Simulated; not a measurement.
CrIr₃ (Pm-3m): the volume from the results

```
CELL_PARAMETERS angstrom
3.81414 0.00000 0.00000
0.00000 3.81414 0.00000
0.00000 0.00000 3.81414
ATOMIC_POSITIONS crystal
Cr 0.00000 0.00000 0.00000
Ir 0.00000 0.50000 0.50000
Ir 0.50000 0.50000 0.00000
Ir 0.50000 0.00000 0.50000
```

The reference geometry is a structure from the Materials Project; nothing is relaxed.

Settings: PBE, 9×9×9 k mesh, Fermi–Dirac smearing of 0.05 eV. PAW means the program on its default frozen-core files. Site moments are integrated in spheres about the atoms. Start moments (μB): Cr1 -3, Ir2 0.8, Ir3 0.8, Ir4 0.8.

The cell is scaled evenly, and every run starts from the same moments. Some of the runs:

```tsv
V/V₀	cell moment (μB)	largest site moment (μB)	F − F(V₀) (meV/atom)	pressure (GPa)
0.82	0.88	1.04	678	103.9
1	1.16	1.69	0	1.3
1.2	1.40	2.46	350	-34.1
```

Q: Another run of the series gave cell moment (μB) = 0.00, largest site moment (μB) = 0.00, F − F(V₀) (meV/atom) = 1379, pressure (GPa) = 169.5. At which V/V₀ was it made?
A. 0.88
B. 1.12
C. 0.7
D. 1.06
E. 0.94
F. 0.76

A: F. V/V₀ = 0.76.

Q: Another run of the series gave cell moment (μB) = 0.00, largest site moment (μB) = 0.00, F − F(V₀) (meV/atom) = 2498, pressure (GPa) = 267.2. At which V/V₀ was it made?
A. 0.7
B. 0.94
C. 0.76
D. 1.06
E. 0.88
F. 1.12

A: A. V/V₀ = 0.7.

The whole series:

| V/V₀ | cell moment (μB) | largest site moment (μB) | F − F(V₀) (meV/atom) | pressure (GPa) |
| --- | --- | --- | --- | --- |
| 0.7 | 0.00 | 0.00 | 2498 | 267.2 |
| 0.76 | 0.00 | 0.00 | 1379 | 169.5 |
| 0.82 | 0.88 | 1.04 | 678 | 103.9 |
| 0.88 | 0.96 | 1.23 | 268 | 56.9 |
| 0.94 | 1.07 | 1.46 | 63 | 24.2 |
| 1 | 1.16 | 1.69 | 0 | 1.3 |
| 1.06 | 1.24 | 1.91 | 37 | -14.5 |
| 1.12 | 1.32 | 2.15 | 142 | -25.2 |
| 1.2 | 1.40 | 2.46 | 350 | -34.1 |

Under strong compression frozen cores are worth checking against an all-electron run. The runs typed with the search for lower states off end where their start leads. Spin–orbit coupling is left out although heavy atoms are present. The magnetic state is the one that this cell and start allow. It needn't be the compound's measured order, which may need a larger cell or be absent.

Time and hardware: 9 timed runs behind this (inputs of 4 atoms) took 4.8 to 28 s of wall time each (median 6.3 s), on 2 threads of Intel Xeon Platinum 8488C (Sapphire Rapids). Launch command: `dft run input.yaml --threads 2 --pin off --max-ram 6144MiB --backend cpu --events-out ev --progress --plain --runs-dir out`. The hosts were shared with other jobs. The program was a development build.
